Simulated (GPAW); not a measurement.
The system is TaSeS.

```
CELL_PARAMETERS angstrom
3.43333 0.00000 0.00000
-1.71666 2.97335 0.00000
0.00000 0.00000 6.39995
ATOMIC_POSITIONS crystal
Ta 0.00000 0.00000 0.01060
Se 0.66667 0.33333 0.74391
S 0.33333 0.66667 0.24549
```

The cell comes from a database or a generator and needn't be the stable form of this composition.

| Quantity | Value |
| --- | --- |
| Program | GPAW 26.7.0 |
| Task | relaxation of cell and atoms |
| Functional | PBEsol |
| Dispersion | D4 |
| Potentials or basis | PAW data sets generated in the run's folder for this functional |
| Cutoff | 600 eV |
| Basis | pw |
| k mesh | 8 × 8 × 4 |
| Occupations | fermi-dirac, width 0.05 eV |
| Spin | no spin polarisation |

At the start: pressure -5.6 GPa; volume 21.78 Å³/atom.

Q: Where does the relaxation end?

A: Over 11 steps the energy falls by 38.2 meV/atom and the volume is 19.12 Å³/atom (-12.2 %); space group P3m1 (No. 156, to 0.05 Å).

The path:
```tsv
step	energy change (eV)	largest force (eV/Å)	pressure (GPa)	volume (Å³)
1	0.0000	0.3666	-5.59	65.33
2	-0.0238	0.1374	-4.10	64.63
3	-0.0476	0.3578	-0.60	62.95
4	-0.0516	0.3557	-0.42	62.69
5	-0.0789	0.1146	0.19	59.99
6	-0.0805	0.0590	-0.04	59.86
7	-0.0871	0.1172	-0.79	59.33
8	-0.0962	0.2709	-1.34	58.52
9	-0.1070	0.3414	-1.40	57.47
10	-0.1125	0.2050	-0.91	57.33
11	-0.1145	0.0088	-0.06	57.35
```

Final structure:
```cif
data_structure
_symmetry_space_group_name_H-M 'P 1'
_symmetry_Int_Tables_number 1
_cell_length_a 3.3500
_cell_length_b 3.3500
_cell_length_c 5.9004
_cell_angle_alpha 90.000
_cell_angle_beta 90.000
_cell_angle_gamma 120.000
_cell_volume 57.35
loop_
_atom_site_label
_atom_site_type_symbol
_atom_site_fract_x
_atom_site_fract_y
_atom_site_fract_z
_atom_site_occupancy
Ta1 Ta 0.00000 0.00000 0.01081 1
Se1 Se 0.66667 0.33333 0.72186 1
S1 S 0.33333 0.66667 0.26733 1
```

Caveat: the real-space grid changes only in steps as the cell moves.

The PBEsol+D4 cell relaxation behind this (3 atoms in its input) took 9.1 min of wall time on one thread of Arm Neoverse V2. The host was shared, so the time is rough.
